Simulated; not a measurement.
## K4Al3Si3ClO12, one structure, two calculations

Cell: a COD entry (perhaps calculated rather than measured), ions relaxed with PBE at fixed cell.

Space group P-43n (No. 218); a = 9.2530 Å.

```
site  Wyckoff  site symmetry       x       y       z
   K       8e            .3.  0.1837  0.1837  0.1837
  Al       6c           -4..  0.2500  0.5000  0.0000
  Si       6d           -4..  0.2500  0.0000  0.5000
  Cl       2a            23.  0.0000  0.0000  0.0000
   O      24i              1  0.1539  0.1447  0.4720
```

One atom of each set is listed.

First run. Method: Kohn–Sham DFT, PBE, plane waves and PAW, scalar-relativistic, 420 eV cutoff, Γ-centred 3×3×3 k-points, Fermi–Dirac smearing 0.02 eV.

```tsv
site	V_zz (10²¹ V/m²)	η
K	0.14	0.00
Al	-0.24	0.00
Si	0.30	0.00
O	6.84	0.11
```

Second run. The same atoms and settings, except that the functional is r2SCAN and the cutoff is 500 eV.

Question: Given the first result, estimate the second.

Answer: 

```csv
site,V_zz,η,change of V_zz
K,0.088,0.00,-0.05
Al,-0.21,0.00,+0.03
Si,0.36,0.00,+0.06
O,6.67,0.14,-0.17
```

The largest change of V_zz is on O, from 6.84 to 6.67. In per cent, |V_zz| changes by -2 on O (all sites that start above 0.5). Sites without a gradient aren't listed.

The database entry as given showed forces above 3 eV/Å or a pressure above 30 GPa, though relaxing it moves no atom far.
For the second run: With these PAW files V_zz is typically within 2 to 3 % of all-electron values, but misses above 10 % occur on Al.

Run times: of two timed runs behind this (inputs of 46 atoms), the shorter needed 72 s of wall time and the longer 2.6 min, on one thread of AMD EPYC 9R45 (Zen 5). Launch command: `dft run input.yaml --threads 1 --pin off --max-ram 3072MiB --backend cpu --events-out ev --progress --plain --runs-dir out`. The hosts were shared, so the times are rough. The program was a development build.
